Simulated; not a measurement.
# ScTe: settings compared

input.yaml:

```yaml
crystal:
  lattice:
    - [4.06317004, 0.0, 0.0]
    - [-2.03158502, 3.51880899, 0.0]
    - [0.0, 0.0, 13.49001413]
  atoms:
    - { symbol: Te, position: [0.3333, 0.6667, 0.25] }
    - { symbol: Te, position: [0.6666, 0.3333, 0.75] }
    - { symbol: Te, position: [0.0, 0.0, 0.0] }
    - { symbol: Te, position: [0.0, 0.0, 0.5] }
    - { symbol: Sc, position: [0.3333, 0.6667, 0.6183] }
    - { symbol: Sc, position: [0.6666, 0.3333, 0.1183] }
    - { symbol: Sc, position: [0.3333, 0.6667, 0.8817] }
    - { symbol: Sc, position: [0.6667, 0.3334, 0.3817] }
  symmetry: { tolerance: 0.0003 }
kpoints:
  mp_grid: { grid: [5, 5, 2], shift: [0, 0, 0] }
magnetization:
  spin_polarized: false
scf:
  occupations: { method: gaussian, width: 0.0597 }
hamiltonian:
  pseudopotentials: { kind: paw }
  xc: r2scan
basis:
  ecutwfc: 500
output:
  forces: true
  stress: true
  eigenvalues: true
  write_density: true
  write_potential: true
  elf: true
  volumetric_format: npy
relax:
  max_steps: 40
  cell: {}
```

The command:

```bash
dft run input.yaml --threads 1 --pin off --max-ram 2560MiB --backend cpu --events-out ev --progress --plain --runs-dir out
```

Origin of the cell: a database entry, scaled a little.

Output of this run (shortened):

```
Warning: the atoms were moved onto the symmetric positions of the space group found under crystal.symmetry.tolerance 3.0e-4 (fractional; no operation is sought that the atoms, as they stand i […]
Pseudopotentials: kind: paw
Pseudopotential: Te, paw, valence charge 16, recommended cutoff 500 eV (meta_gga), Te.paw
Pseudopotential: Sc, paw, valence charge 11, recommended cutoff 500 eV (meta_gga), Sc.paw
Functional definition: r2SCAN
  exchange = r2scan_x(k0 = k0, k1 = k1, a1 = a1)
  correlation = r2scan_c
Crystal: 8 atoms, lattice volume = 192.874 Å³
Basis set: ecut = 500 eV, 4939 PW (Γ), exchange–correlation on 120×120×400 points (64 copies of the dense FFT grid, shifted against one another)
Bands: 65, of which v1, the nominal top of the filled ones, is band 54 counted from 1 (53 counted from 0)
Symmetry: 24 space group operations
[… 8 lines left out …]
Initial density: superposition of atomic densities (neutral atoms: chi_scale 0, normalization atom), corrected by the library's trained network
Functional: x = r2scan, c = r2scan; τ floored in thin density (d = 2e-4 eV/Å³)
SCF iter   1: F=—  HF=-36552.002080 eV  Δρ=9.12e-3  dr2=2.00e-1  dr2_τ=2.24e-2
SCF iter   2: F=—  HF=-36552.192750 eV  Δρ=3.74e-3  dr2=4.06e-2  dr2_τ=1.38e-3  defer=32
SCF iter   3: F=—  HF=-36552.188220 eV  Δρ=1.15e-3  dr2=2.54e-3  dr2_τ=2.79e-4  defer=32
SCF iter   4: F=—  HF=-36552.189677 eV  Δρ=3.20e-4  dr2=2.14e-4  dr2_τ=5.33e-6  defer=32
SCF iter   5: F=—  HF=-36552.189803 eV  Δρ=6.82e-5  dr2=1.92e-5  dr2_τ=3.44e-7  defer=32
SCF iter   6: F=—  HF=-36552.189845 eV  Δρ=2.97e-5  dr2=3.88e-6  dr2_τ=2.28e-8  defer=32
SCF iter   7: F=—  HF=-36552.189845 eV  Δρ=1.21e-5  dr2=7.44e-7  dr2_τ=9.17e-9  defer=32
SCF iter   8: F=-36552.189845 eV  HF=-36552.189845 eV  Δρ=3.27e-6  dr2=7.47e-8  dr2_τ=3.83e-10
relax step   1: F+E_penalty+E_count = -36552.189845 eV  Δ(F+E_penalty+E_count) = +0.000e0 eV  max|allowed force component| = 6.151e-3 eV/Å  Δτ_max = 0.0000 Å  P = +4.020 GPa  Ω = 192.874 Å³ […]
relax step   2: F+E_penalty+E_count = -36552.144400 eV  Δ(F+E_penalty+E_count) = +4.545e-2 eV  max|allowed force component| = 3.236e-2 eV/Å  Δτ_max = 0.0002 Å  P = -3.752 GPa  Ω = 216.242 Å³ […]
relax step   3: F+E_penalty+E_count = -36552.309446 eV  Δ(F+E_penalty+E_count) = -1.196e-1 eV  max|allowed force component| = 6.781e-3 eV/Å  Δτ_max = 0.0025 Å  P = -0.366 GPa  Ω = 204.311 Å³ […]
relax step   4: F+E_penalty+E_count = -36552.311021 eV  Δ(F+E_penalty+E_count) = -1.575e-3 eV  max|allowed force component| = 1.594e-3 eV/Å  Δτ_max = 0.0007 Å  P = -0.030 GPa  Ω = 203.304 Å³ […]
relax step   5: F+E_penalty+E_count = -36552.314758 eV  Δ(F+E_penalty+E_count) = -3.737e-3 eV  max|allowed force component| = 1.914e-3 eV/Å  Δτ_max = 0.0000 Å  P = -0.020 GPa  Ω = 203.304 Å³  stress off target by 2.35e-2 GPa […]
SCF 5 converged in 7 iterations: F = -36552.314758 eV  dr2 = 3.28e-11
basis re-selected at this cell: Δ(F+E_penalty+E_count) = -3.737e-3 eV, ΔP = +0.010 GPa vs the last step (what re-selecting the basis moved, of the pressure what is left beyond the Pulay corre […]
SCF converged after 7 iterations
Free energy (F): -36552.314758 eV
Harris-Foulkes:  -36552.314758 eV  (|F-HF|=1.46e-11)
Internal energy: -36552.305883 eV  (E = F + TS)
E sigma→0 (E₀):  -36552.310320 eV
Entropy (-TS):   -0.008876 eV (-1.109 meV/atom)
Fermi energy:    11.916916 eV
--- Per-component energies (eV) ---
  E_band       = -1621.164034
  E_kinetic    = 1776.317667
  E_local      = -7770.347401  (includes V_loc(G=0)·N_el)
  E_nonlocal   = -908.778817
  E_hartree    = 4150.549210
  E_xc         = -868.846078
  E_vxc        = -1022.154408  (∫ρ·V_xc dr)
  E_paw        = -22607.479985  (= ΣΔE_a)
  E_vpaw       = -2061.406847  (= ΣTr[D̂ρ^β])
  E_aug_tail   = -0.000129  (compensation charges beyond the density's cutoff)
  E_vtau       = 64.107194  (kinetic-family band-sum trace: ∫τ·v_τ [+ j·A + Jᵃ·Aᵃ] dr)
  E_ewald      = -10323.905804
  E_core_change = 0.185454  (= ΣΔE_core)
  E_smearing   = -0.008876  (= −TS)
  Σ components = -36552.314758   (vs F -36552.314758, Δ=0.00e0)
--- Forces (eV/Å), atoms counted from 1 ---
  atom   1  Te     0.000000     0.000000    -0.000000
  atom   2  Te    -0.000000    -0.000000     0.000000
  atom   3  Te     0.000000    -0.000000     0.000000
  atom   4  Te     0.000000     0.000000     0.000000
  atom   5  Sc     0.000000    -0.000000     0.001914
  atom   6  Sc    -0.000000     0.000000     0.001914
  atom   7  Sc     0.000000    -0.000000    -0.001914
  atom   8  Sc    -0.000000     0.000000    -0.001914
  max |Σ_I F_I| component: 5.78e-19 eV/Å
--- Stress (GPa, compression-positive) ---
       -0.017854       0.000000       0.000000
        0.000000      -0.017854      -0.000000
        0.000000      -0.000000      -0.023454
  P = ⅓ Tr σ = -0.0197 GPa (-0.197 kbar)
--- Relaxed structure (4 steps of the walk, 3 accepted, 1 SCFs on fresh bases) ---
  F+E_penalty+E_count = -36552.314758 eV   max|allowed force component| = 1.914e-3 eV/Å   (the final SCF, on the basis selected at the relaxed cell)
  cell:  # Å, volume = 203.3042 Å³
    - [4.130970, 0.0, 0.0]
    - [-2.065485, 3.577525, 2.373e-18]
    - [0.0, 9.098e-18, 13.756620]
  atoms:
    - { symbol: Te, position: [0.333333, 0.666667, 0.25] }
    - { symbol: Te, position: [0.666667, 0.333333, 0.75] }
    - { symbol: Te, position: [-2.775e-17, 1.272e-17, 0.0] }
    - { symbol: Te, position: [-2.775e-17, 1.272e-17, 0.5] }
    - { symbol: Sc, position: [0.333333, 0.666667, 0.618531] }
    - { symbol: Sc, position: [0.666667, 0.333333, 0.118531] }
    - { symbol: Sc, position: [0.333333, 0.666667, 0.881469] }
    - { symbol: Sc, position: [0.666667, 0.333333, 0.381469] }
```

The same input was run again with these changes:

1. `hamiltonian.dispersion` default → d4; `basis.ecutwfc` 500 → "300 eV"; `crystal.symmetry` { tolerance: 0.0003 } → { detect: false }
2. `scf.initial_density.chi_scale` default → 0.1
3. `scf.max_iter` default → 2.5

| run | end | SCF iterations | volume (Å³/atom) | max force component (eV/Å) | gap on mesh (eV) | moment (μB) | ΔE(σ→0) (meV/atom) |
| --- | --- | --- | --- | --- | --- | --- | --- |
| base | converged | 39 | 25.41 | 0.002 | none | – | 0 |
| 1 | converged | 104 | 25.07 | 0.000 | none | – | – |
| 2 | converged | 41 | 25.41 | 0.002 | none | – | 0.00 |
| 3 | input refused | 0 | – | – | – | – | – |

Energies are compared only where functional, datasets, charge and starting cell are the same.

Not properties of the system: run 1 (too coarse or loose: `basis.ecutwfc` = "300 eV").

Caveats of the base run: no spin-orbit coupling, though heavy elements are present; the k mesh is coarse if the cell is a metal; the relaxation held the start's symmetry, so the end may be a saddle point.

Run 1: the cutoff lies below the datasets' advice.

The base run ran for 94 s on 1 thread of Arm Neoverse V2, with other jobs on the host, peak memory 0.98 GiB, from the program's own first density.
